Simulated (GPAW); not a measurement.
BPO4:

```
P O B
1.0
    -2.16600    2.16600    3.32000
     2.16600   -2.16600    3.32000
     2.16600    2.16600   -3.32000
P O B
1 4 1
Direct
  0.00000 0.00000 0.00000
  0.00700 0.60900 0.87800
  0.87100 0.99300 0.60200
  0.73100 0.12900 0.12200
  0.39100 0.26900 0.39800
  0.75000 0.25000 0.50000
```

Base run:

* Program: GPAW 26.7.0
* Functional: r2SCAN
* Potentials or basis: GPAW PAW data sets (gpaw-data 1.2.1)
* Cutoff: 800 eV
* Basis: pw
* k mesh: 6 × 6 × 6
* Occupations: fermi-dirac, width 0.05 eV
* Spin: no spin polarisation

Its results: band gap on the k mesh 8.26 eV, indirect (least direct gap 8.48 eV); pressure 3.7 GPa; largest force 1.320 eV/Å.

**Question.** The run is repeated on the same cell with these changes: functional from r2SCAN to PBEsol; potentials or basis from GPAW PAW data sets (gpaw-data 1.2.1) to PAW data sets generated in the run's folder for this functional. What comes out?

**Answer.** Band gap on the k mesh 7.43 eV, indirect (least direct gap 7.65 eV); pressure 6.5 GPa; largest force 1.082 eV/Å.

Caveats: the PAW data sets were made with another functional, which shifts forces and pressure a little (some runs); forces of over 1 eV/Å show positions far from the minimum, so gaps and moduli don't describe the material at rest (some runs).

Not every run made on this cell is shown here.

Wall times with 6 atoms in the input: PBEsol band structure, 2.6 min; r2SCAN band structure, 6.8 min. They ran on one thread of Intel Xeon Platinum 8488C (Sapphire Rapids). This isn't a like-for-like benchmark. The hosts were shared with other jobs.
